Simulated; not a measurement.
Runs of the program on LuSe. Symmetry: Fm-3m, No. 225, cubic system. The conventional cell has a = 5.576 Å, b = 5.576 Å, c = 5.576 Å, α = 90.00°, β = 90.00°, γ = 90.00°. Around Lu (site symmetry m-3m) lie 6 Se at 2.79 Å. Se (site symmetry m-3m) has 6 Lu at 2.79 Å as nearest neighbours.

```csv
task,level,cell,k mesh,cutoff (eV),mesh quality,gap on the mesh (eV),pressure (GPa),relaxed volume (Å³/atom)
relaxation of cell and atoms,PBEsol+D4,relaxed,8 × 8 × 8,420,not flagged,none,0.0,21.07
projected density of states,LDA,as given,5 × 5 × 5,420,coarse,none,(b),-
relaxation of cell and atoms,PBEsol,relaxed,8 × 8 × 8,420,not flagged,none,0.0,(a)
relaxation of cell and atoms,PBEsol+D3(BJ)-ATM,relaxed,8 × 8 × 8,420,not flagged,none,0.0,20.75
projected density of states,r2SCAN0,as given,5 × 5 × 5,500,coarse,none,1.7,-
relaxation of cell and atoms,PBEsol+D3(BJ),relaxed,8 × 8 × 8,420,not flagged,none,0.0,(c)
projected density of states,PBEsol,as given,5 × 5 × 5,420,coarse,none,-1.0,-
projected density of states,HSE06,as given,5 × 5 × 5,420,coarse,none,2.4,-
```

Alike in all rows: potentials or basis built-in PAW; no spin polarisation; smearing fermi-dirac 0.05 eV.

Question: Estimate the missing entries.

Answer: (a) 21.42; (b) -3.8; (c) 20.64.

Caveats: some runs use coarse meshes; the PAW data sets come from PBE, with cores solved anew for the run's functional, which leaves a small shift of forces and pressure; the plane-wave basis is chosen anew once the cell has moved, so the energies of steps on either side of that aren't comparable (some runs); the density of states is complete only up to the lowest level of the last band computed (some runs); pairwise dispersion overbinds metals, which lowers pressure and volume (some runs); the thresholds are loose for stress (some runs).

A k mesh can miss the band edges, and the runs leave out spin-orbit coupling on Lu, Se.

A gap of «none» marks a metal or a gap under the smearing width.

Run times: 8 timed runs behind this (inputs of 2 atoms) took 1.6 to 34 s of wall time each (median 7.9 s), on 2 threads of Arm Neoverse V1. For example: PBEsol cell relaxation, 6.3 s; PBEsol+D3(BJ) cell relaxation, 8 s; PBEsol+D4 cell relaxation, 8.5 s. Launch command: `dft run input.yaml --threads 2 --pin off --max-ram 5632MiB --backend cpu --events-out ev --progress --plain --runs-dir out`. Each time covers all that its run computed. The hosts were shared, so the times are rough. The program was a development build.
